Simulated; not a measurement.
Computed with DFT PBE, scalar-relativistic, plane waves, PAW. Settings: cutoff 420 eV, Γ-centred meshes spaced at most about 0.3 Å⁻¹, and about 0.25 Å⁻¹ or finer for metals (2π included), Gaussian smearing. No spin polarisation.

Each guess is relaxed in cell and atoms at zero pressure, on a coarse mesh first where it starts far from rest and then on a converged one. The steps can't lower the symmetry of the start, but it can rise. Energies are static (0 K, no zero-point motion).

Two unrelaxed guesses for Bi2Te2O:

A.

```
Bi Te O
1.0
     6.04177    0.00000    0.00000
    -3.02088    5.23232    0.00000
     0.00000    0.00000    5.44199
Bi Te O
2 2 1
Direct
  0.33333 0.66667 0.50000
  0.66667 0.33333 0.50000
  0.33333 0.66667 0.00000
  0.66667 0.33333 0.00000
  0.00000 0.00000 0.00000
```

B.

```
Bi Te O
1.0
    -3.10083    3.10083    4.10296
     3.10083   -3.10083    4.10296
     3.10083    3.10083   -4.10296
Bi Te O
2 2 1
Direct
  0.78869 0.78869 0.00000
  0.21131 0.21131 0.00000
  0.50000 0.50000 0.00000
  0.25000 0.75000 0.50000
  0.00000 0.00000 0.00000
```

Question: Where do they end, and which end is lower?

Answer: B ends lower, by 239 meV/atom. A: P6/mmm at 34.4 Å³/atom → P6/mmm at 30.3 Å³/atom; B: I-4m2 at 31.6 Å³/atom → I-4m2 at 39.5 Å³/atom. Counting O or Te atoms around Bi (for each partner element, those within 1.25 times its shortest distance or 1.15 times the sum of covalent radii, where it is the nearest in units of that sum or under 1.3), the end of A has Bi 2 and the end of B has Bi 4. The end of A holds Te–Te nets (shortest 2.99 Å); in the end of B the shortest Te–Te distance is 4.03 Å. End of A. Conventional cell: a = 5.175 Å, c = 6.533 Å. Around Bi lie 3 Bi at 2.99 Å and 2 Te at 3.27 Å; Te has 3 O at 2.99 Å, 3 Te at 2.99 Å and 2 Bi at 3.27 Å; around O lie 6 Te at 2.99 Å (long contacts). End of B. Conventional cell: a = 6.172 Å, c = 10.372 Å. Bi has 1 O at 2.11 Å and 3 Te at 3.08–3.12 Å; Te on its first site is surrounded by 2 Bi at 3.08 Å and 4 Te at 4.03 Å; O has 2 Bi at 2.11 Å and 4 Te at 4.03 Å; 1 more site not described.

Ends held by symmetry can be saddle points. Neither end is the lowest form computed: that has space group P4/nmm (No. 129), is reached from a Materials Project cell and lies 0.55 eV/atom below the better end. Even the lowest of the cells shown lies +0.08 eV/atom against the elements. These runs have no spin–orbit coupling, which can matter for Bi and Te. Some candidate types were left out of the draw beforehand, so a known form may be missing.
